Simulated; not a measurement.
# LiPb (Pm-3m): equation of state

Aim: energy against volume of LiPb in PBE, for its equilibrium volume and stiffness.

Program: an electronic-structure code. These are calculated values, not measurements. Logs are shortened: lines on timing, memory, paths and dates and some standing lists are left out, and cuts for length are marked.

## 1. Starting point

Symmetry: Pm-3m, No. 221, cubic system. Conventional cell: a = 3.522 Å, b = 3.522 Å, c = 3.522 Å, α = 90.00°, β = 90.00°, γ = 90.00°. Pb (site symmetry m-3m) is surrounded by 8 Li at 3.05 Å. Around Li (site symmetry m-3m) lie 8 Pb at 3.05 Å.

## 2. Single point, PBE, 20.53 Å³/atom (volume scaled by 0.94)

Contents of input.yaml:

```yaml
crystal:
  lattice:
    - [3.4501022749, 0.0, 0.0]
    - [0.0, 3.4501022749, 0.0]
    - [0.0, 0.0, 3.4501022749]
  atoms:
    - { symbol: Pb, position: [0.0, 0.0, 0.0] }
    - { symbol: Li, position: [0.5, 0.5, 0.5] }
hamiltonian:
  xc: pbe
  pseudopotentials: { kind: paw }
kpoints:
  mp_grid: { grid: [8, 8, 8] }
scf:
  occupations: { method: fermi_dirac, width: 0.05 }
output:
  forces: true
  stress: true
  eigenvalues: true
```

Potentials or basis: built-in PAW.

Command:

```sh
$ dft run input.yaml --threads 2 --pin off --max-ram 5120MiB --backend cpu --events-out ev --progress --plain --runs-dir out
```

Output:

```text
Warning: RAYON_NUM_THREADS=2 ignored (pool sized by the plan → 2); use --threads N
Engine: dft, x86_64-unknown-linux-gnu
Pseudopotentials: kind: paw
Pseudopotential: Pb, paw, valence charge 14, recommended cutoff 420 eV (normal), Pb.paw
Pseudopotential: Li, paw, valence charge 3, recommended cutoff 420 eV (normal), Li.paw
Functional definition: PBE
  parameter kappa = 0.804
  parameter beta = 0.06672455060314922
  exchange = pbe_x(kappa = kappa, mu = beta*pi^2/3)
  correlation = pbe_c(beta = beta)
Crystal: 2 atoms, lattice volume = 41.067 Å³
Basis set: ecut = 420 eV, 799 PW (Γ), exchange–correlation on 48×48×48 points (8 copies of the dense FFT grid, shifted against one another)
Bands: 13, of which v1, the nominal top of the filled ones, is band 9 counted from 1 (8 counted from 0)
Symmetry: 48 space group operations
Space group: Pm-3m (ITA 221), of the structure as read, at distance tolerance 3.5e-5 Å
k-points: 35 of 512
Non-local potential: Pb, projectors of the file, l = 0: 2, l = 1: 2, l = 2: 2, l = 3: 2
Non-local potential: Li, projectors of the file, l = 0: 3, l = 1: 2, l = 2: 1
PAW form: soft (Blöchl's): semilocal exchange-correlation on the pseudo side does not see the compensation charge
PAW one-centre angular grid: Pb, 590 points (default); XC on 64 Gauss nodes
PAW one-centre angular grid: Li, 110 points (default); XC on 64 Gauss nodes
Initial density: superposition of atomic densities (neutral atoms: chi_scale 0, normalization atom), corrected by the library's trained network
Initial wavefunctions: pseudopotential atomic-orbital guess
Functional: x = pbe(κ = 0.804, μ = 0.2195149727645171), c = pbe(β = 0.06672455060314922)
SCF iter   1: F=—  HF=-12111.579791 eV  |F-HF|=—  |Δ(HF+E_count)|=         —  Δρ=5.64e-4  dr2=7.46e-5  ethr=1.77e-3  ⟨swp⟩=6.3  Hψ=2660  notcnv=0
preconditioner: auto → none  [metal: Δε(μ)=0.131 eV  Ē_g=18.100 eV  σ=0.050 eV  W_gap=0.48  n_scr=6 (ndim 8)  ℏωp=22.4 eV  f_vac=0.000  D(μ)=1.29/eV (n_scr^D=6)  sad-step TF]
SCF iter   2: F=—  HF=-12111.579114 eV  |F-HF|=—  |Δ(HF+E_count)|=   6.77e-4  Δρ=3.77e-4  dr2=3.98e-5  ethr=4.39e-7  ⟨swp⟩=2.3  Hψ=1075  notcnv=0
SCF iter   3: F=—  HF=-12111.579119 eV  |F-HF|=—  |Δ(HF+E_count)|=   4.24e-6  Δρ=1.36e-4  dr2=2.69e-6  ethr=2.34e-7  ⟨swp⟩=2.1  Hψ=685  notcnv=0
SCF iter   4: F=—  HF=-12111.579126 eV  |F-HF|=—  |Δ(HF+E_count)|=   7.34e-6  Δρ=4.57e-5  dr2=4.65e-7  ethr=1.58e-8  ⟨swp⟩=2.0  Hψ=741  notcnv=0
iter 5 did not close the SCF: its close was put off for the readings that it lacked (scf_convergence_deferred on its scf_iter line)
SCF iter   5: F=-12111.579127 eV  HF=-12111.579127 eV  |F-HF|=1.50e-9  |Δ(HF+E_count)|=   6.26e-7  Δρ=5.15e-6  dr2=7.53e-9  ethr=2.74e-9  ⟨swp⟩=3.0  Hψ=740  notcnv=0
SCF iter   6: F=-12111.579127 eV  HF=-12111.579127 eV  |F-HF|=4.18e-10  |Δ(HF+E_count)|=   5.68e-9  Δρ=7.62e-7  dr2=4.19e-10  ethr=4.43e-11  ⟨swp⟩=3.3  Hψ=1877  notcnv=0
SCF 1 converged in 6 iterations: F = -12111.579127 eV  dr2 = 4.19e-10
SCF converged after 6 iterations
Free energy (F): -12111.579127 eV
Harris-Foulkes:  -12111.579127 eV  (|F-HF|=4.18e-10)
Internal energy: -12111.569483 eV  (E = F + TS)
E sigma→0 (E₀):  -12111.574305 eV
Entropy (-TS):   -0.009643 eV (-4.822 meV/atom)
Fermi energy:    9.119440 eV
--- Per-component energies (eV) ---
  E_band       = -128.253668
  E_kinetic    = 313.543577
  E_local      = -1193.020740  (includes V_loc(G=0)·N_el)
  E_nonlocal   = 316.326433
  E_hartree    = 466.260328
  E_xc         = -231.879543
  E_vxc        = -147.025427  (∫ρ·V_xc dr)
  E_paw        = -10428.420354  (= ΣΔE_a)
  E_vpaw       = -350.597515  (= ΣTr[D̂ρ^β])
  E_aug_tail   = 0.000059  (compensation charges beyond the density's cutoff)
  E_ewald      = -1354.379244
  E_smearing   = -0.009643  (= −TS)
  E_closure    = 0.000000  (closes the sum)
  Σ components = -12111.579127   (vs F -12111.579127, Δ=0.00e0)
--- Forces (eV/Å), atoms counted from 1 ---
  atom   1  Pb    -0.00000000    -0.00000000    -0.00000000
  atom   2  Li     0.00000000     0.00000000     0.00000000
  max |Σ_I F_I| component: 9.53e-31 eV/Å
--- Stress (GPa, compression-positive) ---
        4.242265       0.000000       0.000000
        0.000000       4.242265       0.000000
        0.000000       0.000000       4.242265
  P = ⅓ Tr σ = 4.2423 GPa (42.423 kbar)
--- Band table (eV; the first three rows and the last of 35) ---
  k-point 0: bands = ["-37.4988", "-7.8250", "-7.8250", "-7.5143", "-7.5143", "-7.5143", "-1.7266", "11.5271", "11.5271", "11.5271", "15.3003", "15.8263", "15.8263"]
  k-point 1: bands = ["-37.4986", "-7.8222", "-7.7856", "-7.5288", "-7.5288", "-7.5130", "-1.5588", "9.9536", "11.7600", "11.7600", "15.4342", "15.9563", "17.5509"]
  k-point 2: bands = ["-37.4980", "-7.8155", "-7.6914", "-7.5636", "-7.5636", "-7.5099", "-1.0763", "7.6089", "12.4298", "12.4298", "15.4853", "16.3439", "19.6666"]
  k-point 34: bands = ["-37.4940", "-7.7305", "-7.7305", "-7.7305", "-7.3596", "-7.3596", "3.7114", "8.5007", "8.5007", "8.5007", "11.6687", "11.6687", "11.6687"]
```

Run time: 0.85 s. Hardware: 2 threads of Intel Xeon Platinum 8259CL at 2.50GHz (Skylake/Cascade Lake), shared host; peak memory 0.36 GiB.

What came out:

```
Free energy            : -12111.5791 eV
Pressure               : 4.2 GPa
Band gap on the k mesh : none (metal or under the smearing width)
```

## 3. Single point, PBE, 20.97 Å³/atom (volume scaled by 0.96)

Edit input.yaml of step 2 so:

```diff
@@ -2,5 +2,5 @@
   lattice:
-    - [3.4501022749, 0.0, 0.0]
-    - [0.0, 3.4501022749, 0.0]
-    - [0.0, 0.0, 3.4501022749]
+    - [3.4743995703, 0.0, 0.0]
+    - [0.0, 3.4743995703, 0.0]
+    - [0.0, 0.0, 3.4743995703]
   atoms:
@@ -19 +19,5 @@
   eigenvalues: true
+  write_density: true
+  write_potential: true
+  elf: true
+  volumetric_format: npy
```

Potentials or basis: built-in PAW.

Command:

```sh
$ dft run input.yaml --threads 2 --pin off --max-ram 5120MiB --backend cpu --events-out ev --progress --plain --runs-dir out
```

Wall time 1.1 s (2 threads of Intel Xeon Platinum 8259CL at 2.50GHz (Skylake/Cascade Lake), shared host); peak memory 0.36 GiB.

Results (log left out):

```yaml
Free_energy: -12111.5995 eV
Pressure: 3.3 GPa
Band_gap_on_the_k_mesh: none (metal or under the smearing width)
```

## 4. Single point, PBE, 21.41 Å³/atom (volume scaled by 0.98)

Contents of input.yaml:

```yaml
crystal:
  lattice:
    - [3.4983617039, 0.0, 0.0]
    - [0.0, 3.4983617039, 0.0]
    - [0.0, 0.0, 3.4983617039]
  atoms:
    - { symbol: Pb, position: [0.0, 0.0, 0.0] }
    - { symbol: Li, position: [0.5, 0.5, 0.5] }
hamiltonian:
  xc: pbe
  pseudopotentials: { kind: paw }
kpoints:
  mp_grid: { grid: [8, 8, 8] }
scf:
  occupations: { method: fermi_dirac, width: 0.05 }
output:
  forces: true
  stress: true
  eigenvalues: true
```

Command:

```sh
$ dft run input.yaml --threads 2 --pin off --max-ram 5120MiB --backend cpu --events-out ev --progress --plain --runs-dir out
```

It took 0.93 s on 2 threads of Intel Xeon Platinum 8259CL at 2.50GHz (Skylake/Cascade Lake), shared host; peak memory 0.36 GiB.

It converged, with:

| Item | Value |
| --- | --- |
| Free energy | -12111.6149 eV |
| Pressure | 2.4 GPa |
| Band gap on the k mesh | none (metal or under the smearing width) |

## 5. Single point, PBE, 21.84 Å³/atom

Edit input.yaml of step 4 so:

```diff
@@ -2,5 +2,5 @@
   lattice:
-    - [3.4983617039, 0.0, 0.0]
-    - [0.0, 3.4983617039, 0.0]
-    - [0.0, 0.0, 3.4983617039]
+    - [3.522, 0.0, 0.0]
+    - [0.0, 3.522, 0.0]
+    - [0.0, 0.0, 3.522]
   atoms:
```

Command:

```sh
$ dft run input.yaml --threads 2 --pin off --max-ram 5120MiB --backend cpu --events-out ev --progress --plain --runs-dir out
```

Run time: 0.86 s. Hardware: 2 threads of Intel Xeon Platinum 8259CL at 2.50GHz (Skylake/Cascade Lake), shared host; peak memory 0.36 GiB.

Results (log left out):

| Item | Value |
| --- | --- |
| Free energy | -12111.6256 eV |
| Pressure | 1.6 GPa |
| Band gap on the k mesh | none (metal or under the smearing width) |

## 6. Single point, PBE, 22.28 Å³/atom (volume scaled by 1.02)

Edit input.yaml of step 5 so:

```diff
@@ -2,5 +2,5 @@
   lattice:
-    - [3.522, 0.0, 0.0]
-    - [0.0, 3.522, 0.0]
-    - [0.0, 0.0, 3.522]
+    - [3.5453251831, 0.0, 0.0]
+    - [0.0, 3.5453251831, 0.0]
+    - [0.0, 0.0, 3.5453251831]
   atoms:
@@ -19 +19,5 @@
   eigenvalues: true
+  write_density: true
+  write_potential: true
+  elf: true
+  volumetric_format: npy
```

Potentials or basis: built-in PAW.

Command:

```sh
$ dft run input.yaml --threads 2 --pin off --max-ram 5120MiB --backend cpu --events-out ev --progress --plain --runs-dir out
```

Output:

```text
Warning: RAYON_NUM_THREADS=2 ignored (pool sized by the plan → 2); use --threads N
[... 9 set-up lines as earlier in the session ...]
Crystal: 2 atoms, lattice volume = 44.562 Å³
Basis set: ecut = 420 eV, 895 PW (Γ), exchange–correlation on 48×48×48 points (8 copies of the dense FFT grid, shifted against one another)
Bands: 13, of which v1, the nominal top of the filled ones, is band 9 counted from 1 (8 counted from 0)
[... 1 set-up line as earlier in the session ...]
[... 26 lines left out ...]
Fermi energy:    8.099350 eV
--- Per-component energies (eV) ---
  E_band       = -143.795955
  E_kinetic    = 311.915229
  E_local      = -1249.122385  (includes V_loc(G=0)·N_el)
  E_nonlocal   = 316.236159
  E_hartree    = 486.708748
  E_xc         = -231.239244
  E_vxc        = -146.138279  (∫ρ·V_xc dr)
  E_paw        = -10428.118051  (= ΣΔE_a)
  E_vpaw       = -350.103124  (= ΣTr[D̂ρ^β])
  E_aug_tail   = 0.000064  (compensation charges beyond the density's cutoff)
  E_ewald      = -1318.002347
  E_smearing   = -0.010338  (= −TS)
  E_closure    = 0.000000  (closes the sum)
  Σ components = -12111.632165   (vs F -12111.632165, Δ=0.00e0)
--- Forces (eV/Å), atoms counted from 1 ---
  atom   1  Pb    -0.00000000     0.00000000    -0.00000000
  atom   2  Li     0.00000000    -0.00000000     0.00000000
  max |Σ_I F_I| component: 9.22e-30 eV/Å
--- Stress (GPa, compression-positive) ---
        0.843929       0.000000       0.000000
        0.000000       0.843929       0.000000
        0.000000       0.000000       0.843929
  P = ⅓ Tr σ = 0.8439 GPa (8.439 kbar)
--- Band table (eV; the first three rows and the last of 35) ---
  k-point 0: bands = ["-38.5129", "-8.7142", "-8.7142", "-8.4748", "-8.4748", "-8.4748", "-2.2833", "10.4423", "10.4423", "10.4423", "13.5410", "14.5991", "14.5991"]
  k-point 1: bands = ["-38.5127", "-8.7121", "-8.6827", "-8.4860", "-8.4860", "-8.4738", "-2.1297", "8.9247", "10.6547", "10.6547", "13.7913", "14.7327", "16.1823"]
  k-point 2: bands = ["-38.5123", "-8.7071", "-8.6073", "-8.5127", "-8.5127", "-8.4715", "-1.6934", "6.7156", "11.2642", "11.2642", "13.9069", "15.1330", "18.1199"]
  k-point 34: bands = ["-38.5096", "-8.6397", "-8.6397", "-8.6397", "-8.3495", "-8.3495", "2.4323", "7.6000", "7.6000", "7.6000", "10.6705", "10.6705", "10.6705"]
```

v_z.tsv:

```text
# z_ang	v_es[eV]	v_tot[eV]
# format = dft-planar-average/11
# xc	pbe
# density_cutoff_ev	1680
# datasets	Pb=:simpson_from_first_knot:soft	Li=:simpson_from_first_knot:soft
# lattice	3.545325183	0.000000000	0.000000000
# lattice	0.000000000	3.545325183	0.000000000
# lattice	0.000000000	0.000000000	3.545325183
# sites	2
# site	82	0.000000000	0.000000000	0.000000000
# site	3	1.772662592	1.772662592	1.772662592
0.000000	-1.109652e0	-1.322668e1
0.147722	-1.011217e0	-1.300591e1
0.295444	-6.400444e-1	-1.224772e1
0.443166	1.771150e-1	-1.082500e1
0.590888	1.600154e0	-8.633403e0
0.738609	3.571589e0	-5.887919e0
[... 16 lines left out ...]
3.249881	-6.400444e-1	-1.224772e1
3.397603	-1.011217e0	-1.300591e1
```

Wall time 1.1 s (2 threads of Intel Xeon Platinum 8259CL at 2.50GHz (Skylake/Cascade Lake), shared host); peak memory 0.37 GiB.

Results:

| Item | Value |
| --- | --- |
| Free energy | -12111.6322 eV |
| Pressure | 0.8 GPa |
| Band gap on the k mesh | none (metal or under the smearing width) |

## 7. Single point, PBE, 22.72 Å³/atom (volume scaled by 1.04)

Contents of input.yaml:

```yaml
crystal:
  lattice:
    - [3.5683474203, 0.0, 0.0]
    - [0.0, 3.5683474203, 0.0]
    - [0.0, 0.0, 3.5683474203]
  atoms:
    - { symbol: Pb, position: [0.0, 0.0, 0.0] }
    - { symbol: Li, position: [0.5, 0.5, 0.5] }
hamiltonian:
  xc: pbe
  pseudopotentials: { kind: paw }
kpoints:
  mp_grid: { grid: [8, 8, 8] }
scf:
  occupations: { method: fermi_dirac, width: 0.05 }
output:
  forces: true
  stress: true
  eigenvalues: true
```

Command:

```sh
$ dft run input.yaml --threads 2 --pin off --max-ram 5120MiB --backend cpu --events-out ev --progress --plain --runs-dir out
```

It took 0.9 s on 2 threads of Intel Xeon Platinum 8259CL at 2.50GHz (Skylake/Cascade Lake), shared host; peak memory 0.36 GiB.

The run converged. Its results:

- Free energy: -12111.6349 eV
- Pressure: 0.2 GPa
- Band gap on the k mesh: none (metal or under the smearing width)

## 8. Single point, PBE, 23.15 Å³/atom (volume scaled by 1.06)

Edit input.yaml of step 7 so:

```diff
@@ -2,5 +2,5 @@
   lattice:
-    - [3.5683474203, 0.0, 0.0]
-    - [0.0, 3.5683474203, 0.0]
-    - [0.0, 0.0, 3.5683474203]
+    - [3.5910763606, 0.0, 0.0]
+    - [0.0, 3.5910763606, 0.0]
+    - [0.0, 0.0, 3.5910763606]
   atoms:
```

Command:

```sh
$ dft run input.yaml --threads 2 --pin off --max-ram 5120MiB --backend cpu --events-out ev --progress --plain --runs-dir out
```

It took 0.97 s on 2 threads of Intel Xeon Platinum 8259CL at 2.50GHz (Skylake/Cascade Lake), shared host; peak memory 0.37 GiB.

It converged, with:

```yaml
Free_energy: -12111.6343 eV
Pressure: -0.4 GPa
Band_gap_on_the_k_mesh: none (metal or under the smearing width)
```

## 9. Equation of state, PBE

Potentials or basis: built-in PAW.

No new run: the results of the series are fitted here.

Results:

| Property | Result |
| --- | --- |
| Equilibrium volume | 22.85 Å³/atom |
| Bulk modulus | 32 GPa |
| Pressure derivative of the bulk modulus | 4.1 |

Energy against volume, from the lowest point:
```tsv
volume (Å³/atom)	energy (meV/atom)
20.534	27.91
20.971	17.70
21.407	10.03
21.844	4.67
22.281	1.39
22.718	0.00
23.155	0.32
```
